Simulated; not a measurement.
**NaI: levels along high-symmetry lines**

```
Na I
1.0
     0.00000    3.23640    3.23640
     3.23640    0.00000    3.23640
     3.23640    3.23640    0.00000
Na I
1 1
Direct
  0.00000 0.00000 0.00000
  0.50000 0.50000 0.50000
```

Atoms are numbered in the order listed.

The cell is COD entry 9008681, as deposited and not checked against the literature; nothing was relaxed.

Spin–orbit coupling is left out, though it moves levels of the heavy atoms by tenths of an eV or more.

All numbers below come from an electronic-structure code, DFT, r2SCAN, all-electron LAPW, scalar-relativistic.

Settings: a Γ-centred 7×7×7 k mesh, Fermi–Dirac smearing of 0.01 eV, basis error target 1 meV/atom, no spin polarisation.

Points in fractions of the reciprocal vectors of this cell: Γ (0, 0, 0), X (0.5, 0, 0.5), U (0.625, 0.25, 0.625), K (0.375, 0.375, 0.75), L (0.5, 0.5, 0.5), W (0.5, 0.25, 0.75). The path joins them by straight lines in the order Γ–X–U–K–Γ–L–W–X; legs that retrace an earlier one aren't tabulated. Energies are in eV from the top of the valence band.

Task: Is there a gap, and where are the band edges?

Result: 4.43 eV, direct at Γ.

Task: List the levels between -20 and 7.5 eV at the symmetry points.

Result: 
Γ: -11.34, 0.00 (×3), 4.43
X: -10.92, -1.93, -0.76 (×2), 5.21, 6.06
U: -10.93, -1.66, -1.35, -0.61, 5.89, 7.29
K: -10.93, -1.66, -1.35, -0.61, 5.89, 7.29
L: -11.01, -2.19, -0.29 (×2), 5.70
W: -10.92, -1.43 (×2), -0.93, 6.56

Run time: the run behind this (2 atoms in its input) took 6.9 s of wall time on one thread (processor not recorded). The program was a development build.
